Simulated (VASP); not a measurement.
Runs of VASP 6.6.1 on KMgH3. It takes space group Pm-3m (No. 221, cubic). Conventional cell: a = 3.975 Å, b = 3.975 Å, c = 3.975 Å, α = 90.00°, β = 90.00°, γ = 90.00°. K (site symmetry m-3m) is surrounded by 12 H at 2.81 Å. Mg (site symmetry m-3m) is surrounded by 6 H at 1.99 Å. H (site symmetry 4/mmm) is surrounded by 2 Mg at 1.99 Å. 

```csv
task,cell,k mesh,cutoff (eV),smearing,gap on the mesh (eV),pressure (GPa)
single point,"Pm-3m, 12.56 Å³/atom",8 × 8 × 8,520,gaussian 0.02 eV,2.37,0.0
single point,"Pm-3m, 12.56 Å³/atom",8 × 8 × 8,520,gaussian 0.05 eV,2.37,0.0
relaxation of cell and atoms,relaxed,8 × 8 × 8,600,gaussian 0.02 eV,2.36,0.0
single point,"Pm-3m, 13.04 Å³/atom",4 × 4 × 4,520,gaussian 0.1 eV,2.25,(a)
```

Alike in all rows: level PBEsol; potentials or basis VASP PAW PBE potentials, release 64 (K_sv, Mg, H); no spin polarisation.

**Question.** Estimate the missing entries.

**Answer.** (a) -1.3.

Caveats: the PAW data sets were made with another functional, which shifts forces and pressure a little.

A k mesh can miss the band edges.

Wall-clock times with 5 atoms in the input: PBEsol single point (3 runs), 5.7 to 13 s each; PBEsol cell relaxation, 26 s. They ran on one MPI rank of Intel Xeon 6975P-C (Granite Rapids). The times give a sense of scale, and aren't a controlled comparison. The hosts were shared with other jobs, which can slow a run.
